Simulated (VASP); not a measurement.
# TiNi (Pm-3m) in VASP: notebook

The runs below take TiNi through phonons, core levels, with PBE+TS+U, vdW-DF.

Program: VASP 6.6.1. These are calculated values, not measurements. Logs are shortened: lines on timing, memory, paths and dates and some standing lists are left out, and cuts for length are marked.

## (1) The structure

Symmetry: Pm-3m, No. 221, cubic system. Conventional cell: a = 2.988 Å, b = 2.988 Å, c = 2.988 Å, α = 90.00°, β = 90.00°, γ = 90.00°. Ni (site symmetry m-3m) has 8 Ti at 2.59 Å as nearest neighbours. Around Ti (site symmetry m-3m) lie 8 Ni at 2.59 Å.

The cell comes from a database or a generator and needn't be the stable form of this composition.

## (2) Phonons, PBE+TS+U, collinear spin, ferromagnetic start

Contents of POSCAR:

```
TiNi
1.0
    2.9880661300      0.0000000000      0.0000000000
    0.0000000000      2.9880661300      0.0000000000
    0.0000000000      0.0000000000      2.9880661300
Ni Ti
1 1
Direct
    0.0000000000      0.0000000000      0.0000000000
    0.5000000000      0.5000000000      0.5000000000
```

Contents of INCAR.step1:

```
SYSTEM = TiNi
PREC     = Accurate       ! precision mode
ENCUT    = 600            ! plane-wave cutoff, eV
EDIFF    = 1E-8           ! SCF threshold, eV
ISMEAR   = 0              ! smearing method
SIGMA    = 0.05           ! smearing width, eV
LREAL    = .FALSE.        ! projectors in reciprocal space
LASPH    = .TRUE.         ! aspherical terms in the spheres
NELM     = 120            ! most SCF steps
ALGO     = Normal         ! electronic algorithm
ISIF     = 3              ! what is computed and relaxed
LWAVE    = .FALSE.        ! write WAVECAR
LCHARG   = .FALSE.        ! write CHGCAR
ISPIN    = 2              ! spin polarisation
MAGMOM   = 1 1            ! initial moments
LORBIT   = 11             ! projections on sites
LMAXMIX  = 4              ! l up to which the mixer works
LDAU     = .TRUE.         ! DFT+U
LDAUTYPE = 2            
LDAUL    = 2 2            ! shell
LDAUU    = 6.2 2          ! U, eV
LDAUJ    = 0 0          
LDAUPRINT= 1            
GGA      = PE             ! functional
IVDW     = 2              ! dispersion correction
IBRION   = 2              ! ionic algorithm
NSW      = 40             ! ionic steps
EDIFFG   = -0.002         ! ionic threshold
```

Contents of INCAR.step2:

```
SYSTEM = TiNi
PREC     = Accurate       ! precision mode
ENCUT    = 600            ! plane-wave cutoff, eV
EDIFF    = 1E-8           ! SCF threshold, eV
ISMEAR   = 0              ! smearing method
SIGMA    = 0.05           ! smearing width, eV
LREAL    = .FALSE.        ! projectors in reciprocal space
LASPH    = .TRUE.         ! aspherical terms in the spheres
NELM     = 120            ! most SCF steps
ALGO     = Normal         ! electronic algorithm
ISIF     = 2              ! what is computed and relaxed
LWAVE    = .FALSE.        ! write WAVECAR
LCHARG   = .FALSE.        ! write CHGCAR
ISPIN    = 2              ! spin polarisation
MAGMOM   = 1 1            ! initial moments
LORBIT   = 11             ! projections on sites
LMAXMIX  = 4              ! l up to which the mixer works
LDAU     = .TRUE.         ! DFT+U
LDAUTYPE = 2            
LDAUL    = 2 2            ! shell
LDAUU    = 6.2 2          ! U, eV
LDAUJ    = 0 0          
LDAUPRINT= 1            
GGA      = PE             ! functional
IVDW     = 2              ! dispersion correction
IBRION   = 6              ! ionic algorithm
NFREE    = 2            
POTIM    = 0.015          ! step
NSW      = 1              ! ionic steps
```

Contents of KPOINTS:

```
regular mesh
0
G
  7 7 7
  0 0 0
```

Potentials or basis: VASP PAW PBE potentials, release 54 (Ni, Ti_sv).

Launch:

```sh
$ cat potpaw_PBE.54/Ni/POTCAR potpaw_PBE.54/Ti_sv/POTCAR > POTCAR
$ cp INCAR.step1 INCAR
$ mpirun -np 1 vasp_std > vasp.out
$ cp CONTCAR POSCAR
$ cp INCAR.step2 INCAR
$ mpirun -np 1 vasp_std > vasp.out
```

OUTCAR:

```text
SYSTEM = TiNi
   PREC = Accurate
   ENCUT = 600
   EDIFF = 1E-8
   ISMEAR = 0
   LREAL = .FALSE.
   LASPH = .TRUE.
   NELM = 120
   ISIF = 2
   ISPIN = 2
   LORBIT = 11
   GGA = PE
   IVDW = 2
   IBRION = 6
   NFREE = 2
   POTIM = 0.015
   NSW = 1
  IVDW =   2

 ion  position               nearest neighbor table
   1  0.000  0.000  0.000-   2 2.51   2 2.51   2 2.51   2 2.51   2 2.51   2 2.51   2 2.51   2 2.51

   2  0.500  0.500  0.500-   1 2.51   1 2.51   1 2.51   1 2.51   1 2.51   1 2.51   1 2.51   1 2.51

  LATTYP: Found a simple cubic cell.
 ALAT       =     2.8976614849

  Lattice vectors:

 A1 = (   2.8976614849,   0.0000000000,   0.0000000000)
 A2 = (   0.0000000000,   2.8976614849,   0.0000000000)
 A3 = (   0.0000000000,   0.0000000000,   2.8976614849)

Analysis of symmetry for initial positions (statically):
=====================================================================
 Subroutine PRICEL returns:
 Original cell was already a primitive cell.

 Routine SETGRP: Setting up the symmetry group for a
 simple cubic supercell.

 Subroutine GETGRP returns: Found 48 space group operations
 (whereof 48 operations were pure point group operations)
 out of a pool of 48 trial point group operations.

The static configuration has the point symmetry O_h .

Analysis of symmetry for dynamics (positions and initial velocities):
=====================================================================
 Subroutine PRICEL returns:
 Original cell was already a primitive cell.

 Routine SETGRP: Setting up the symmetry group for a
 simple cubic supercell.

 Subroutine GETGRP returns: Found 48 space group operations
 (whereof 48 operations were pure point group operations)
 out of a pool of 48 trial point group operations.

The dynamic configuration has the point symmetry O_h .

Analysis of structural, dynamic, and magnetic symmetry:
=====================================================================
 Subroutine PRICEL returns:
 Original cell was already a primitive cell.

 Routine SETGRP: Setting up the symmetry group for a
 simple cubic supercell.

 Subroutine GETGRP returns: Found 48 space group operations
 (whereof 48 operations were pure point group operations)
 out of a pool of 48 trial point group operations.

The overall configuration has the point symmetry O_h .

 Subroutine INISYM returns: Found 48 space group operations
[... 390 lines left out ...]
 fundamental gap:      0.1077259380
 Fermi energy:        10.6778137600

 spin component 1

 k-point     1 :       0.0000    0.0000    0.0000
  band No.  band energies     occupation
      1     -47.1002      1.00000
      2     -23.1327      1.00000
      3     -23.1327      1.00000
      4     -23.1326      1.00000
      5       2.6570      1.00000
      6       5.6769      1.00000
[... 433 lines left out ...]
      3     -23.1961      1.00000
      4     -23.1225      1.00000
      5       3.4899      1.00000
      6       5.9907      1.00000
[... 8 lines left out ...]
     15      13.3823      0.00000
     16      18.8192      0.00000

 [... further k-points ...]

 spin component 2

 k-point     1 :       0.0000    0.0000    0.0000
  band No.  band energies     occupation
      1     -46.9386      1.00000
      2     -22.9714      1.00000
      3     -22.9714      1.00000
      4     -22.9711      1.00000
      5       2.7464      1.00000
      6       5.8344      1.00000
[... 433 lines left out ...]
      3     -23.0343      1.00000
      4     -22.9610      1.00000
      5       3.5788      1.00000
      6       6.1393      1.00000
[... 8 lines left out ...]
     15      13.5015      0.00000
     16      18.9274      0.00000

 [... further k-points ...]

--------------------------------------- Ionic step        5  -------------------------------------------

------------------------ aborting loop because EDIFF is reached ----------------------------------------

  Hirshfeld charges:
            ion         q(e)
   ------------------------------
      1     Ni      -0.24356871
      2     Ti       0.24356871

  Tkatchenko/Scheffler method for vdW energy calculation

  Number of pair interactions contributing to vdW energy:   64700

  Edisp (eV):   -2.23344
[... 25 lines left out ...]
  FREE ENERGIE OF THE ION-ELECTRON SYSTEM (eV)
  ---------------------------------------------------
  free  energy   TOTEN  =       -10.7417695707 eV

  energy  without entropy=      -10.7401650987  energy(sigma->0) =      -10.74096733

 INTERNAL STRAIN TENSORS FROM DISPLACED ATOMS
 ============================================

 INTERNAL STRAIN TENSOR FOR ION    1 for displacements in x,y,z  (eV/Angst):
          X           Y           Z          XY          YZ          ZX
  --------------------------------------------------------------------------------
  x     0.00000     0.00000     0.00000     0.00000     0.00000     0.00000
  y     0.00000     0.00000     0.00000     0.00000     0.00000     0.00000
  z     0.00000     0.00000     0.00000     0.00000     0.00000     0.00000

 INTERNAL STRAIN TENSOR FOR ION    2 for displacements in x,y,z  (eV/Angst):
          X           Y           Z          XY          YZ          ZX
  --------------------------------------------------------------------------------
  x     0.00000     0.00000     0.00000     0.00000     0.00000     0.00000
  y     0.00000     0.00000     0.00000     0.00000     0.00000     0.00000
  z     0.00000     0.00000     0.00000     0.00000     0.00000     0.00000

 Eigenvectors and eigenvalues of the dynamical matrix
 ----------------------------------------------------

   1 f  =    7.641486 THz    48.012873 2PiTHz  254.892538 cm-1    31.602633 meV
             X         Y         Z           dx          dy          dz
      0.000000  0.000000  0.000000     0.670177   -0.000000   -0.000000
      1.448831  1.448831  1.448831    -0.742201   -0.000000    0.000000
[... 21 lines left out ...]
   6 f/i=    0.001109 THz     0.006967 2PiTHz    0.036987 cm-1     0.004586 meV
             X         Y         Z           dx          dy          dz
      0.000000  0.000000  0.000000     0.000000   -0.000000    0.742201
      1.448831  1.448831  1.448831     0.000000    0.000000    0.670177

 ELASTIC MODULI CONTR FROM IONIC RELAXATION (kBar)
 Direction    XX          YY          ZZ          XY          YZ          ZX
 --------------------------------------------------------------------------------
 XX           0.0000      0.0000      0.0000      0.0000      0.0000      0.0000
 YY           0.0000      0.0000      0.0000      0.0000      0.0000      0.0000
 ZZ           0.0000      0.0000      0.0000      0.0000      0.0000      0.0000
 XY           0.0000      0.0000      0.0000      0.0000      0.0000      0.0000
 YZ           0.0000      0.0000      0.0000      0.0000      0.0000      0.0000
 ZX           0.0000      0.0000      0.0000      0.0000      0.0000      0.0000
 --------------------------------------------------------------------------------

 total charge

# of ion       s       p       d       tot
------------------------------------------
    1        0.602   0.497   8.730   9.829
    2        2.270   6.191   1.827  10.289
--------------------------------------------------
tot          2.872   6.688  10.557  20.117

 magnetization (x)

# of ion       s       p       d       tot
------------------------------------------
    1       -0.002   0.011   0.020   0.029
    2        0.001   0.008   0.163   0.172
--------------------------------------------------
tot         -0.001   0.019   0.183   0.201
```

OSZICAR.step1:

```text
N       E                     dE             d eps       ncg     rms          rms(c)
DAV:   1     0.173346008726E+03    0.17335E+03   -0.12552E+04  1296   0.201E+03
DAV:   2     0.345106681979E+01   -0.16989E+03   -0.16695E+03  1336   0.398E+02
DAV:   3    -0.106741094951E+02   -0.14125E+02   -0.14046E+02  2152   0.115E+02
[... 200 lines left out ...]
DAV:   4    -0.851140276022E+01    0.22491E-04   -0.93451E-05  1776   0.144E-01    0.161E-02
DAV:   5    -0.851140432083E+01   -0.15606E-05   -0.10993E-05  1960   0.270E-02    0.927E-03
DAV:   6    -0.851140572066E+01   -0.13998E-05   -0.17864E-06  1896   0.932E-03    0.742E-03
DAV:   7    -0.851140692800E+01   -0.12073E-05   -0.23941E-06  1904   0.130E-02    0.203E-03
DAV:   8    -0.851140705006E+01   -0.12206E-06   -0.48578E-07  1896   0.551E-03    0.729E-04
DAV:   9    -0.851140704806E+01    0.20041E-08   -0.20083E-08  1072   0.144E-03
   7 F= -.10742975E+02 E0= -.10741989E+02  d E =-.144857E-03  mag=     0.4389
```

Run time: 3.3 min. Hardware: 1 thread of Intel Xeon 6975P-C (Granite Rapids), shared host; peak memory 0.19 GiB.

What came out:

| Quantity | Value |
| --- | --- |
| Relaxed volume | 12.17 Å³/atom |
| Relaxed cell | a = 2.898 Å, b = 2.898 Å, c = 2.898 Å, α = 90.00°, β = 90.00°, γ = 90.00° |
| Space group after relaxing (to 0.05 Å) | Pm-3m (No. 221) |
| Net moment | 0.25 μB per cell |
| Site moments | Ni +0.03; Ti +0.17 μB |
| Valence electrons inside the program's atomic spheres | Ni 9.83; Ti 10.29 |
| Hirshfeld charges | Ni -0.24; Ti +0.24 e |
| Highest phonon frequency at Γ, LO-TO splitting left out | 255 cm⁻¹ |
| Dispersion energy per atom | -1.117 eV |

Step by step:
| step | energy change (eV) | largest force (eV/Å) | pressure (GPa) | volume (Å³) |
| --- | --- | --- | --- | --- |
| 1 | 0.0000 | 0.0000 | -15.14 | 26.68 |
| 2 | 0.0585 | 0.0000 | 24.58 | 22.10 |
| 3 | -0.1094 | 0.0000 | -1.61 | 24.52 |
| 4 | -0.1093 | 0.0000 | -0.20 | 24.35 |
| 5 | -0.1090 | 0.0000 | 0.18 | 24.31 |
| 6 | -0.1093 | 0.0000 | -0.19 | 24.35 |
| 7 | -0.1091 | 0.0000 | -0.01 | 24.33 |

Final structure:
```
Ni Ti
1.0
     2.89766    0.00000    0.00000
     0.00000    2.89766    0.00000
     0.00000    0.00000    2.89766
Ni Ti
1 1
Direct
  0.00000 0.00000 0.00000
  0.50000 0.50000 0.50000
```

Phonon frequencies in cm⁻¹ (negative: imaginary):
```csv
q point,frequencies
"(0.000, 0.000, 0.000)",0 0 0 255 255 255
```

Eigenvalues of the final occupation matrices:
```csv
site,spin,trace,eigenvalues
site 1 d,1,4.39,0.88 0.88 0.88 0.88 0.88
site 1 d,2,4.37,0.87 0.87 0.88 0.88 0.88
site 2 d,1,1.01,0.19 0.19 0.21 0.21 0.21
site 2 d,2,0.84,0.13 0.13 0.20 0.20 0.20
```

Caveat: the U is typed as a test and isn't derived for this compound. The state reached can hang on the start; a lower one may exist.

## (3) Core levels, vdW-DF, collinear spin, antiferromagnetic start

Contents of INCAR:

```
AGGAC = 0.0
ALGO = Normal
EDIFF = 1E-6
ENCUT = 520
GGA = RE
ICORELEVEL = 1
ISIF = 2
ISMEAR = -5
ISPIN = 2
LASPH = T
LCHARG = F
LMAXMIX = 4
LORBIT = 11
LREAL = F
LUSE_VDW = T
LWAVE = F
MAGMOM = 1 -1
NELM = 100
PREC = Accurate
SIGMA = 0.05
```

Contents of KPOINTS:

```
k-points
0
Gamma
  9 9 9
```

Contents of POSCAR:

```
TiNi
2.9881
    0.999988665038      0.000000000000      0.000000000000
    0.000000000000      0.999988665038      0.000000000000
    0.000000000000      0.000000000000      0.999988665038
Ni Ti
1 1
Direct
    0.0000000000      0.0000000000      0.0000000000
    0.5000000000      0.5000000000      0.5000000000
```

Potentials or basis: VASP PAW PBE potentials, release 64 (Ni, Ti_sv).

Launch:

```sh
$ cat potpaw_PBE.64/Ni/POTCAR potpaw_PBE.64/Ti_sv/POTCAR > POTCAR
$ mpirun -np 1 vasp_std > vasp.out
```

OUTCAR:

```text
EDIFF = 1E-6
   ENCUT = 520
   GGA = RE
   ISIF = 2
   ISMEAR = -5
   ISPIN = 2
   LASPH = T
   LORBIT = 11
   LREAL = F
   NELM = 100
   PREC = Accurate

 ion  position               nearest neighbor table
   1  0.000  0.000  0.000-   2 2.59   2 2.59   2 2.59   2 2.59   2 2.59   2 2.59   2 2.59   2 2.59

   2  0.500  0.500  0.500-   1 2.59   1 2.59   1 2.59   1 2.59   1 2.59   1 2.59   1 2.59   1 2.59

  LATTYP: Found a simple cubic cell.
 ALAT       =     2.9880661300

  Lattice vectors:

 A1 = (   2.9880661300,   0.0000000000,   0.0000000000)
 A2 = (   0.0000000000,   2.9880661300,   0.0000000000)
 A3 = (   0.0000000000,   0.0000000000,   2.9880661300)

Analysis of symmetry for initial positions (statically):
=====================================================================
 Subroutine PRICEL returns:
 Original cell was already a primitive cell.

 Routine SETGRP: Setting up the symmetry group for a
 simple cubic supercell.

 Subroutine GETGRP returns: Found 48 space group operations
 (whereof 48 operations were pure point group operations)
 out of a pool of 48 trial point group operations.

[... 920 lines left out ...]

 [... further k-points ...]

------------------------ aborting loop because EDIFF is reached ----------------------------------------

  FORCE on cell =-STRESS in cart. coord.  units (eV):
  Direction    XX          YY          ZZ          XY          YZ          ZX
  --------------------------------------------------------------------------------------
  -------------------------------------------------------------------------------------
  Total        1.4856943      1.4856943      1.4856943      0.0000000     -0.0000000      0.0000000
  in kB       89.2214817     89.2214817     89.2214817      0.0000000     -0.0000000      0.0000000
  external PRESSURE =      89.2214817 kB  Pullay stress =       0.0000000 kB

 VOLUME and BASIS-vectors are now :
 -----------------------------------------------------------------------------
  energy-cutoff  :      520.00
  volume of cell :       26.68
      direct lattice vectors                 reciprocal lattice vectors
     2.988066130  0.000000000  0.000000000     0.334664615  0.000000000  0.000000000
     0.000000000  2.988066130  0.000000000     0.000000000  0.334664615  0.000000000
     0.000000000  0.000000000  2.988066130     0.000000000  0.000000000  0.334664615

 POSITION                                       TOTAL-FORCE (eV/Angst)
 -----------------------------------------------------------------------------------
      0.00000      0.00000      0.00000         0.000000      0.000000      0.000000
      1.49403      1.49403      1.49403         0.000000      0.000000      0.000000
 -----------------------------------------------------------------------------------
    total drift:                                0.000000      0.000000     -0.000000

  FREE ENERGIE OF THE ION-ELECTRON SYSTEM (eV)
  ---------------------------------------------------
  free  energy   TOTEN  =        -6.8266827187 eV

  energy  without entropy=       -6.8266827187  energy(sigma->0) =       -6.82668272

Total vdW correction in eV:      3.7321532

 total charge

# of ion       s       p       d       tot
------------------------------------------
    1        0.586   0.472   8.355   9.412
    2        2.237   6.159   1.892  10.287
--------------------------------------------------
tot          2.823   6.630  10.247  19.700

 magnetization (x)

# of ion       s       p       d       tot
------------------------------------------
    1        0.000  -0.000  -0.000  -0.000
    2       -0.000  -0.000  -0.000  -0.000
--------------------------------------------------
tot         -0.000  -0.000  -0.000  -0.000
```

OSZICAR:

```text
N       E                     dE             d eps       ncg     rms          rms(c)
DAV:   1     0.172014200130E+03    0.17201E+03   -0.11476E+04  2116   0.193E+03
DAV:   2     0.578500271691E+01   -0.16623E+03   -0.16388E+03  2149   0.409E+02
DAV:   3    -0.798126806169E+01   -0.13766E+02   -0.13679E+02  3749   0.113E+02
DAV:   4    -0.848194609694E+01   -0.50068E+00   -0.50074E+00  2380   0.179E+01
[... 11 lines left out ...]
DAV:  16    -0.682668154900E+01    0.13471E-04   -0.13823E-06  1373   0.179E-02    0.239E-03
DAV:  17    -0.682667852010E+01    0.30289E-05   -0.53559E-07  1197   0.749E-03    0.220E-03
DAV:  18    -0.682668132970E+01   -0.28096E-05   -0.13189E-07  1071   0.457E-03    0.903E-04
DAV:  19    -0.682668249510E+01   -0.11654E-05   -0.52527E-08  1050   0.231E-03    0.326E-04
DAV:  20    -0.682668271872E+01   -0.22362E-06   -0.13331E-08  1050   0.124E-03
   1 F= -.68266827E+01 E0= -.68266827E+01  d E =0.000000E+00  mag=    -0.0001
```

stdout:

```text
POSCAR found type information on POSCAR NiTi
 POSCAR found :  2 types and       2 ions
 scaLAPACK will be used
 -----------------------------------------------------------------------------
[... 37 lines left out ...]
|     Tetrahedron method does not include variations of the Fermi             |
|     occupations, so forces and stress will be inaccurate. We suggest        |
|     using a different smearing scheme ISMEAR = 1 or 2 for metals in         |
|     relaxations.                                                            |
|                                                                             |
 -----------------------------------------------------------------------------
```

It took 31 s on 1 thread of Intel Xeon 6975P-C (Granite Rapids), shared host; peak memory 0.29 GiB.

Results:

```yaml
Free_energy: -6.8267 eV
Pressure: 8.9 GPa
Band_gap_on_the_k_mesh: none (metal or under the smearing width)
Net_moment: 0.00 μB per cell
Valence_electrons_inside_the_program's_atomic_spheres: Ni 9.41; Ti 10.29
```

Levels at points of the mesh, in eV from the Fermi level:
Spin up:
| k point | band 8 | band 9 | band 10 | band 11 | band 12 | band 13 | band 14 | band 15 |
| --- | --- | --- | --- | --- | --- | --- | --- | --- |
| (0.00, 0.00, 0.00) | -2.02 | -2.02 | -2.02 | 0.43 | 0.43 | 2.50 | 2.50 | 2.50 |
Spin down:
```
           k point  band 8  band 9  band 10  band 11  band 12  band 13  band 14  band 15
(0.00, 0.00, 0.00)   -2.02   -2.02    -2.02     0.43     0.43     2.50     2.50     2.50
```

Core levels (eV, on the scale of the bands):
| atom | levels |
| --- | --- |
| 1 Ni | 1s -8194.3, 2s -964.4, 2p -827.3, 3s -93.3, 3p -53.7 |
| 2 Ti | 1s -4852.8, 2s -521.4, 2p -428.7 |

Caveat: the PAW data sets were made with another functional, which shifts forces and pressure a little; tetrahedron occupations give inexact forces and stress in metals.
